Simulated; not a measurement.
Density of states of HfTc

Space group Pm-3m (No. 221). a = 3.270 Å, b = 3.270 Å, c = 3.270 Å, α = 90.00°, β = 90.00°, γ = 90.00°
```json
{"atom": "Hf", "site": "1a", "symmetry": "m-3m", "x": "0.0000", "y": "0.0000", "z": "0.0000"}
{"atom": "Tc", "site": "1b", "symmetry": "m-3m", "x": "0.5000", "y": "0.5000", "z": "0.5000"}
```

The runs use the primitive cell with vectors (3.270, 0.000, 0.000), (0.000, 3.270, 0.000), (0.000, 0.000, 3.270) Å, to which the k mesh refers.

The geometry is COD entry 1523439, unchecked; take it as a test cell.

Spin polarisation is left out, and whether a magnetic state lies lower isn't shown here.

Spin–orbit coupling is left out, though it moves levels of the heavy atoms by tenths of an eV or more.

Method: DFT, PBEsol, all-electron LAPW, scalar-relativistic.

Numerical set-up: a Γ-centred 13×13×13 k mesh, Fermi–Dirac smearing of 0.05 eV, basis error target 0.5 meV/atom, no spin polarisation.

States per eV and cell, averaged over 0.6 eV, from -5.8 to 3.6 eV, with energies (bin centres) from the Fermi level; empty bins are left out. The partial columns, the largest 3 alone, are projections on Löwdin-orthogonalised atomic shells (those that the program's projection atoms carry: the occupied ones and, for some elements, an empty d or f shell; other empty shells have no column), summed over atoms of an element. Weights on diffuse s and p shells depend on that basis and aren't pure angular character.

```tsv
E (eV)	total	Tc 4d	Hf 5d	Tc 5s
-5.6	0.18	0.00	0.01	0.07
-5.0	0.27	0.01	0.02	0.10
-4.4	0.45	0.06	0.06	0.13
-3.8	1.53	0.55	0.42	0.17
-3.2	2.09	1.03	0.68	0.14
-2.6	2.28	1.19	0.78	0.18
-2.0	2.55	1.75	0.69	0.04
-1.4	3.06	2.07	0.86	0.05
-0.8	3.51	2.35	0.84	0.15
-0.2	2.60	1.52	0.73	0.08
0.4	1.07	0.66	0.22	0.04
1.0	0.40	0.14	0.15	0.02
1.6	0.43	0.17	0.22	0.01
2.2	2.80	1.44	1.13	0.06
2.8	3.24	1.16	1.80	0.08
3.4	2.65	0.77	1.58	0.16
```

Question: Which of the resolved shells contributes most within 0.3 eV of the Fermi level?

Answer: Tc 4d, with 60 % of all states there; Hf 5d follows with 25 %.

Question: Where is the centre of the filled Tc 4d states between -14 eV and the top of the filled states?

Answer: -1.65 eV from the Fermi level.

Run time: the run behind this (2 atoms in its input) needed 68 s of wall time on one thread of Arm Neoverse V2, with a peak memory of 0.56 GiB. The command was `dft run input.yaml --threads 1 --pin off --max-ram 3072MiB --backend cpu --events-out ev --progress --plain --runs-dir out`. The host was shared, and the program was a development build.
